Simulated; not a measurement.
ZrN under strain

Method: DFT PBEsol, scalar-relativistic, plane waves, PAW. Run with 420 eV cutoff, 18×18×10 k-mesh, Gaussian smearing of 0.10 eV, no spin polarisation.

Reference structure (relaxed):

```
Zr N
1.0
     3.16336    0.00000    0.00000
    -1.58168    2.73955    0.00000
     0.00000    0.00000    5.43974
Zr N
2 2
Direct
  0.66667 0.33333 0.75000
  0.33333 0.66667 0.25000
  0.00000 0.00000 0.00000
  0.00000 0.00000 0.50000
```

Deformation: c alone is stretched, the rest of the cell is held and the atoms relax, all within the symmetry that the strain leaves. Energies are extrapolated to zero smearing.

```csv
strain (%),ΔE (meV/atom),a (Å),b (Å),c (Å)
-6.0,79.9,3.163,3.163,5.113
-4.0,34.4,3.163,3.163,5.222
-2.0,8.5,3.163,3.163,5.331
+0.0,0.0,3.163,3.163,5.440
+2.0,7.8,3.163,3.163,5.549
+4.0,30.2,3.163,3.163,5.657
+6.0,66.0,3.163,3.163,5.766
```

(1) What stiffness (1/V) d²E/dε² at zero strain does a cubic fit over all points give?

Results:

(1) A cubic fit gives (1/V) d²E/dε² = 551 GPa at zero strain (the elastic constant along c at held a and b).

This form isn't the usual stable structure of the compound.

Cost: 7 of the runs behind this (PBEsol single point; inputs of 4 atoms) took 4.8 to 7.1 s of wall time each (median 5 s), on one thread of Intel Xeon 6975P-C (Granite Rapids). Launch command: `dft run input.yaml --threads 1 --pin off --max-ram 2560MiB --backend cpu --events-out ev --progress --plain --runs-dir out`. The hosts were shared, and the program was a development build.
